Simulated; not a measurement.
**BAs: which shells make which states**

```xyz
2
Lattice="0.0000 2.4096 2.4096 2.4096 0.0000 2.4096 2.4096 2.4096 0.0000" Properties=species:S:1:pos:R:3 pbc="T T T"
B     3.6144    3.6144    3.6144
As    0.0000    0.0000    0.0000
```

Atom numbers follow the list: B1, As2.

Structure from Materials Project entry mp-10044 (possibly hypothetical), not relaxed further.

All numbers below come from DFT, LDA, all-electron LAPW, scalar-relativistic.

Settings: a Γ-centred 11×11×11 k mesh, Fermi–Dirac smearing of 0.01 eV, basis error target 1 meV/atom, no spin polarisation.

Weights are projections on a minimal set of Löwdin-orthogonalised atomic shells, summed over atoms of an element; the rest lies outside that basis, and weights on diffuse cation s shells are inflated where empty shells are missing from it. Energies are in eV from the valence-band top.

Points: Γ (0.000, 0.000, 0.000), U (-0.375, -0.375, 0.250).

```json
{"state": "Γ, 0.00 eV (×3)", "character": "?"}
{"state": "U, -11.21 eV", "character": "As 4s 66 %, B 2p 30 %"}
{"state": "U, -7.90 eV", "character": "?"}
{"state": "U, -5.79 eV", "character": "?"}
{"state": "U, -3.38 eV", "character": "?"}
```

(1) What belongs in the row "U, -3.38 eV", column "character"?

(2) Fill in "character" for the row "Γ, 0.00 eV (×3)".

(3) What belongs in the row "U, -7.90 eV", column "character"?

(4) Fill in "character" for the row "U, -5.79 eV".

## Answers

(1) As 4p 52 %, B 2p 48 %.

(2) B 2p 55 %, As 4p 43 %.

(3) As 4p 52 %, B 2s 43 %.

(4) As 4p 55 %, B 2p 45 %.

Cost: the run behind this (2 atoms in its input) took 21 s of wall time on one thread of Arm Neoverse V1. Launch command: `dft run input.yaml --threads 1 --pin off --max-ram 2048MiB --backend cpu --events-out ev --progress --plain --runs-dir out`. The host was shared with other jobs. The program was a development build.
